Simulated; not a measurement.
# LuSb (P1): convergence with smearing width

Aim: find how far smearing width must go before the results for LuSb settle, at PBE. This setting moves, with any that are tied to it; all else stays.

Program: an electronic-structure code. These are calculated values, not measurements. Logs are shortened: lines on timing, memory, paths and dates and some standing lists are left out, and cuts for length are marked.

## 1. The cell of the first run

The typed cell holds 2 atoms: a = 4.298 Å, b = 4.298 Å, c = 4.298 Å, α = 60.00°, β = 60.00°, γ = 60.00°.

The cell is a database's computed one.

The cell isn't the ideal one: atoms moved at random, drawn with an rms of 0.1 Å.

## 2. With smearing width 0.3 eV

input.yaml reads:

```yaml
crystal:
  lattice:
    - [0.0, 3.0393308489, 3.0393308489]
    - [3.0393308489, 0.0, 3.0393308489]
    - [3.0393308489, 3.0393308489, 0.0]
  atoms:
    - { symbol: Lu, position: [-0.001329, 0.012939, -0.022804] }
    - { symbol: Sb, position: [0.477657, 0.517787, 0.508667] }
kpoints:
  mp_grid: { grid: [5, 5, 5] }
scf:
  occupations: { method: fermi_dirac, width: 0.3 }
hamiltonian:
  xc: pbe
  pseudopotentials: { kind: all_electron, lapw: { basis_error: 0.001 } }
output:
  forces: true
  stress: true
  eigenvalues: true
```

Potentials or basis: all-electron LAPW, scalar-relativistic.

Started as:

```
$ dft run input.yaml --threads 1 --pin off --max-ram 3072MiB --backend cpu --events-out ev --progress --plain --runs-dir out
```

Wall time 25 s (1 thread of Intel Xeon 6975P-C (Granite Rapids), shared host); peak memory 0.43 GiB.

What came out:

```yaml
Free_energy: -572613.2440 eV
Pressure: 0.9 GPa
Largest_force: 0.660 eV/Å
Band_gap_on_the_k_mesh: none (metal or under the smearing width)
```

## 3. With smearing width 0.2 eV

Edit input.yaml of step 2 so:

```diff
@@ -11,3 +11,3 @@
 scf:
-  occupations: { method: fermi_dirac, width: 0.3 }
+  occupations: { method: fermi_dirac, width: 0.2 }
 hamiltonian:
```

Potentials or basis: all-electron LAPW, scalar-relativistic.

Started as:

```
$ dft run input.yaml --threads 1 --pin off --max-ram 3072MiB --backend cpu --events-out ev --progress --plain --runs-dir out
```

Wall time 22 s (1 thread of Intel Xeon 6975P-C (Granite Rapids), shared host); peak memory 0.44 GiB.

What came out:

```
Free energy            : -572613.2051 eV
Pressure               : 0.8 GPa
Largest force          : 0.653 eV/Å
Band gap on the k mesh : none (metal or under the smearing width)
```

## 4. With smearing width 0.15 eV

Edit input.yaml of step 3 so:

```diff
@@ -11,3 +11,3 @@
 scf:
-  occupations: { method: fermi_dirac, width: 0.2 }
+  occupations: { method: fermi_dirac, width: 0.15 }
 hamiltonian:
```

Started as:

```
$ dft run input.yaml --threads 1 --pin off --max-ram 3072MiB --backend cpu --events-out ev --progress --plain --runs-dir out
```

Run time: 22 s. Hardware: 1 thread of Intel Xeon 6975P-C (Granite Rapids), shared host; peak memory 0.44 GiB.

What came out:

```yaml
Free_energy: -572613.1946 eV
Pressure: 0.9 GPa
Largest_force: 0.645 eV/Å
Band_gap_on_the_k_mesh: none (metal or under the smearing width)
```

## 5. With smearing width 0.1 eV

Edit input.yaml of step 4 so:

```diff
@@ -11,3 +11,3 @@
 scf:
-  occupations: { method: fermi_dirac, width: 0.15 }
+  occupations: { method: fermi_dirac, width: 0.1 }
 hamiltonian:
```

Started as:

```
$ dft run input.yaml --threads 1 --pin off --max-ram 3072MiB --backend cpu --events-out ev --progress --plain --runs-dir out
```

Wall time 23 s (1 thread of Intel Xeon 6975P-C (Granite Rapids), shared host); peak memory 0.44 GiB.

Results:

* Free energy: -572613.1877 eV
* Pressure: 0.9 GPa
* Largest force: 0.628 eV/Å
* Band gap on the k mesh: none (metal or under the smearing width)

## 6. With smearing width 0.05 eV

Edit input.yaml of step 5 so:

```diff
@@ -11,3 +11,3 @@
 scf:
-  occupations: { method: fermi_dirac, width: 0.1 }
+  occupations: { method: fermi_dirac, width: 0.05 }
 hamiltonian:
```

Potentials or basis: all-electron LAPW, scalar-relativistic.

Started as:

```
$ dft run input.yaml --threads 1 --pin off --max-ram 3072MiB --backend cpu --events-out ev --progress --plain --runs-dir out
```

It took 24 s on 1 thread of Intel Xeon 6975P-C (Granite Rapids), shared host; peak memory 0.44 GiB.

What came out:

```
Free energy            : -572613.1833 eV
Pressure               : 0.9 GPa
Largest force          : 0.600 eV/Å
Band gap on the k mesh : none (metal or under the smearing width)
```

## 7. With smearing width 0.025 eV

Edit input.yaml of step 6 so:

```diff
@@ -11,3 +11,3 @@
 scf:
-  occupations: { method: fermi_dirac, width: 0.05 }
+  occupations: { method: fermi_dirac, width: 0.025 }
 hamiltonian:
```

Started as:

```
$ dft run input.yaml --threads 1 --pin off --max-ram 3072MiB --backend cpu --events-out ev --progress --plain --runs-dir out
```

It took 19 s on 1 thread of Intel Xeon 6975P-C (Granite Rapids), shared host; peak memory 0.43 GiB.

The run converged. Its results:

* Free energy: -572613.1819 eV
* Pressure: 0.9 GPa
* Largest force: 0.590 eV/Å
* Band gap on the k mesh: none (metal or under the smearing width)

## 8. With smearing width 0.01 eV

Edit input.yaml of step 7 so:

```diff
@@ -11,3 +11,3 @@
 scf:
-  occupations: { method: fermi_dirac, width: 0.025 }
+  occupations: { method: fermi_dirac, width: 0.01 }
 hamiltonian:
```

Potentials or basis: all-electron LAPW, scalar-relativistic.

Started as:

```
$ dft run input.yaml --threads 1 --pin off --max-ram 3072MiB --backend cpu --events-out ev --progress --plain --runs-dir out
```

The log of the run:

```text
Warning: RAYON_NUM_THREADS=1 ignored (pool sized by the plan → 1); use --threads N
LAPW: plane waves up to 7.980 Å⁻¹, error target 1.0e-3 eV per atom; small_component_spin mean_spin; Sb in spheres of 1.424 Å, 23 of its electrons in bands, Dirac shells []; Lu in spheres of 1.506 Å, 35 of its electrons in bands, Dirac shells [] (how accurate: hamiltonian.pseudopotentials.lapw.basis_error, Limitations)
Engine: dft, x86_64-unknown-linux-gnu
Pseudopotentials: kind: all_electron
Pseudopotential: Lu, LAPW, valence charge 35, lapw/all_electron/scalar/gaussian/Lu, Koelling and Harmon's equation, gaussian nucleus
Pseudopotential: Sb, LAPW, valence charge 23, lapw/all_electron/scalar/gaussian/Sb, Koelling and Harmon's equation, gaussian nucleus
Functional definition: PBE
  parameter kappa = 0.804
  parameter beta = 0.06672455060314922
  exchange = pbe_x(kappa = kappa, mu = beta*pi^2/3)
  correlation = pbe_c(beta = beta)
Crystal: 2 atoms, lattice volume = 56.152 Å³
Basis set: ecut = 242.639072938275 eV, 531 PW (Γ), exchange–correlation at level 2
Bands: 35, of which v1, the nominal top of the filled ones, is band 29 counted from 1 (28 counted from 0)
Symmetry: 1 space group operations
Space group: P1 (ITA 1), of the structure as read, at distance tolerance 3.8e-5 Å
k-points: 63 of 125 (time reversal used)
Non-local potential: Lu, projectors of the file, none
[... 16 lines left out ...]
SCF 1 converged in 8 iterations: F = -572613.181394 eV  dr2 = 6.05e-9
SCF converged after 8 iterations
Free energy (F): -572613.181394 eV
Harris-Foulkes:  -572613.181394 eV  (|F-HF|=5.01e-9)
Internal energy: -572613.181056 eV  (E = F + TS)
E sigma→0 (E₀):  -572613.181225 eV
Entropy (-TS):   -0.000338 eV (-0.169 meV/atom)
Fermi energy:    14.252449 eV
--- Per-component energies (eV) ---
  E_band       = -2562.762850
  E_kinetic    = 625381.575331
  E_xc         = -12854.489523
  E_electrostatic = -1185140.266864  (all electrons and nuclei)
  E_smearing   = -0.000338  (= −TS)
  E_closure    = 0.000000  (closes the sum)
  E_atoms      = -572602.620124  (free atoms, spherical and without spin; not in F)
  Σ components = -572613.181394   (vs F -572613.181394, Δ=0.00e0)
  Basis errors (estimates in eV, not in F): energy 3.6e-4 per atom: plane waves 3.3e-4 (1.8e-4 summed), levels above the bands 8.8e-304, relativity 6.1e-8, radial functions 3.7e-5, core shells 1.1e-6; eigenvalues (radial functions only) 1.0e-6; not estimated: angular momenta, meshes, grids; target (lapw.basis_error) 1.0e-3; muffin-tin radii Sb 1.424 Å, Lu 1.506 Å
--- Forces (eV/Å), atoms counted from 1 ---
  atom   1  Lu     0.51583431     0.15578714    -0.23636883
  atom   2  Sb    -0.51580712    -0.15578000     0.23635753
  max |Σ_I F_I| component: 2.72e-5 eV/Å
--- Stress (GPa, compression-positive) ---
        1.456477      -0.122713       0.203423
       -0.122713       0.638363       0.040352
        0.203423       0.040352       0.720836
  P = ⅓ Tr σ = 0.9386 GPa (9.386 kbar)
--- Band table (eV; the first three rows and the last of 63) ---
  k-point 0: bands = ["-172.8729", "-172.8722", "-172.8710", "-172.8602", "-172.8589", "-128.8143", "-81.7846", "-81.7834", "-81.7824", "-42.1341", "-13.6471", "-13.6398", "-13.6062", "-13.6052", "-13.6033", "-12.7935", "-12.7903", "-12.7892", "4.0680", "9.0866", "9.0876", "9.0882", "9.1004", "9.1280", "9.1285", "9.1288", "15.0412", "15.0780", "15.1270", "15.6881", "15.8614", "15.9459", "16.4476", "16.5832", "18.0712"]
  k-point 1: bands = ["-172.8729", "-172.8722", "-172.8710", "-172.8602", "-172.8589", "-128.8143", "-81.7846", "-81.7834", "-81.7824", "-42.1337", "-13.6680", "-13.6611", "-13.6077", "-13.6037", "-13.6022", "-12.8126", "-12.7681", "-12.7663", "4.5148", "9.0853", "9.0980", "9.0988", "9.1047", "9.1221", "9.1225", "9.1292", "12.5409", "13.7454", "13.7525", "16.2306", "16.2625", "16.2716", "18.4863", "18.5111", "20.3039"]
  k-point 2: bands = ["-172.8729", "-172.8722", "-172.8710", "-172.8602", "-172.8589", "-128.8143", "-81.7846", "-81.7834", "-81.7824", "-42.1331", "-13.7000", "-13.6938", "-13.6107", "-13.6012", "-13.5999", "-12.8417", "-12.7340", "-12.7324", "5.5246", "9.1025", "9.1106", "9.1120", "9.1148", "9.1203", "9.1219", "9.1298", "10.0709", "12.7511", "12.7552", "16.9419", "17.3910", "17.3995", "18.7933", "20.4947", "20.5030"]
  k-point 62: bands = ["-172.8729", "-172.8722", "-172.8710", "-172.8602", "-172.8589", "-128.8143", "-81.7846", "-81.7834", "-81.7824", "-42.1329", "-13.6923", "-13.6776", "-13.6068", "-13.6014", "-13.5995", "-12.8404", "-12.7729", "-12.7394", "5.7753", "9.1006", "9.1109", "9.1134", "9.1180", "9.1216", "9.1250", "9.1400", "10.1600", "12.1400", "12.7421", "16.7052", "17.4468", "17.5423", "19.1617", "19.5424", "20.0719"]
```

It took 19 s on 1 thread of Intel Xeon 6975P-C (Granite Rapids), shared host; peak memory 0.44 GiB.

What came out:

```
Free energy            : -572613.1814 eV
Pressure               : 0.9 GPa
Largest force          : 0.588 eV/Å
Band gap on the k mesh : none (metal or under the smearing width)
```

## 9. Result

```
smearing width  energy less the tightest run, at zero smearing (meV/atom)  pressure (GPa)  largest force (eV/Å)  SCF cycles  CPU time (s)  peak memory (GiB)
        0.3 eV                                                       8.73            0.87                 0.660          11            25               0.43
        0.2 eV                                                       1.08            0.85                 0.653           9            22               0.44
       0.15 eV                                                      -0.43            0.86                 0.645           9            22               0.44
        0.1 eV                                                      -0.46            0.89                 0.628          11            23               0.44
       0.05 eV                                                      -0.21            0.94                 0.600          11            24               0.44
      0.025 eV                                                      -0.10            0.94                 0.590           8            19               0.43
       0.01 eV                                                       0.00            0.94                 0.588           8            19               0.44
```

Against the tightest run, the energy stays within 1 meV/atom from 0.15 eV on; the pressure stays within 0.1 GPa from 0.3 eV on; the largest force stays within 0.005 eV/Å from 0.025 eV on. Narrower smearing needs a denser k mesh, so at a fixed mesh the narrowest width isn't the most accurate. The tightest run that finished is the yardstick and may itself not be fully converged.

Caveats: the k mesh is thin for a metal, which can move the energy by tens of meV per atom.
